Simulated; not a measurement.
## Stress against strain in Zr

```xyz
1
Lattice="-1.8100 1.8100 1.8100 1.8100 -1.8100 1.8100 1.8100 1.8100 -1.8100" Properties=species:S:1:pos:R:3 pbc="T T T"
Zr    0.0000    0.0000    0.0000
```

The geometry is COD entry 9008559, unchecked; take it as a test cell.

Theory: DFT, PBE, all-electron LAPW, scalar-relativistic.

Numerical set-up: a Γ-centred 14×14×14 k mesh, Fermi–Dirac smearing of 0.08 eV, basis error target 0.5 meV/atom, no spin polarisation.

The strain is applied along the Cartesian axes of the cell as listed (the other components stay zero). Fractional coordinates are held (clamped ions).

σ is the change of stress from the unstrained cell, whose pressure is -3.02 GPa (positive in compression); in σ tension is positive, so slopes are stress–strain coefficients at that pressure. In a metal the k mesh adds noise.

Only quantities that a quadratic follows smoothly over the whole series are listed; rougher ones are left out.

```tsv
εzz	σzz (GPa)	σxx (GPa)
-0.0300	-2.25	-2.61
-0.0200	-1.49	-1.69
0.0000	0.00	0.00
0.0100	0.68	0.79
0.0200	1.32	1.55
0.0300	1.91	2.29
```

Q: Fit the series and read off the stiffness at zero strain.

A: Least-squares fits y = p0 + p1 x + p2 x² to the rows give σzz (GPa): p1 = 69.6, p2 = -190; σxx (GPa): p1 = 81.4, p2 = -170. So C11 = 70 GPa and C12 = 81 GPa, which gives B = (C11 + 2 C12)/3 = 77 GPa.

Q: One run, at εzz = -0.0100, is withheld. Predict its row.

A: The fits give -0.72, -0.83; the run gave -0.73, -0.82.

Timing: 7 timed runs behind this took 8.1 to 19 s of wall time each (median 16 s), on one thread of Arm Neoverse V2 (where recorded). Launch command of the longest: `dft run input.yaml --threads 1 --pin off --max-ram 3072MiB --backend cpu --events-out ev --progress --plain --runs-dir out`. Some hosts were shared, and the program was a development build.
